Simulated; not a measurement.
**Calculated 189Os nuclear quadrupole resonance for Li4H6Os**

Cell: a Materials Project structure (computed, not necessarily an observed phase), atoms as given.

```cif
data_Li4H6Os
_symmetry_space_group_name_H-M 'R-3c:H'
_symmetry_Int_Tables_number 167
_cell_length_a 8.1917
_cell_length_b 8.1917
_cell_length_c 10.0894
_cell_angle_alpha 90.000
_cell_angle_beta 90.000
_cell_angle_gamma 120.000
loop_
_atom_site_label
_atom_site_type_symbol
_atom_site_symmetry_multiplicity
_atom_site_Wyckoff_symbol
_atom_site_fract_x
_atom_site_fract_y
_atom_site_fract_z
Li1 Li 6 a 0.0000 0.0000 0.2500
Li3 Li 18 e 0.0748 0.7415 0.5833
H H 36 f 0.1414 0.1904 0.4015
Os Os 6 b 0.0000 0.0000 0.5000
```

One atom of each set is listed; the run and its k-mesh use a cell of 22 atoms with edges of 5.80, 5.80, 5.80 Å.

Computed with an electronic-structure code: DFT, PBE, plane waves and PAW, scalar-relativistic, 420 eV cutoff, Γ-centred 5×5×5 k-points, Fermi–Dirac smearing 0.05 eV.

189Os: I = 3/2, Q = 856.0 mb (year-2017 value). Static lattice, zero field.

Problem. At which frequencies do the 189Os NQR lines lie?

Solution. For I = 3/2 there is one line, ν = (|C_Q|/2)(1 + η²/3)^½.

```
site  atoms  V_zz (10²¹ V/m²)  C_Q (MHz)     η  line frequencies (MHz)
  Os      2              2.54       52.6  0.00                    26.3
```

An axis of threefold or higher order runs through Os, so V_zz lies along it and η is zero.

Spin–orbit coupling is left out, which by the program's warning shifts gradients at and beside heavy atoms such as Os by some per cent, and by up to a factor of two.

Timing: the run behind this (22 atoms in its input) took 15 s of wall time on one thread of Arm Neoverse V2. The command was `dft run input.yaml --threads 1 --pin off --max-ram 2560MiB --backend cpu --events-out ev --progress --plain --runs-dir out`. The host was shared, and the program was a development build.
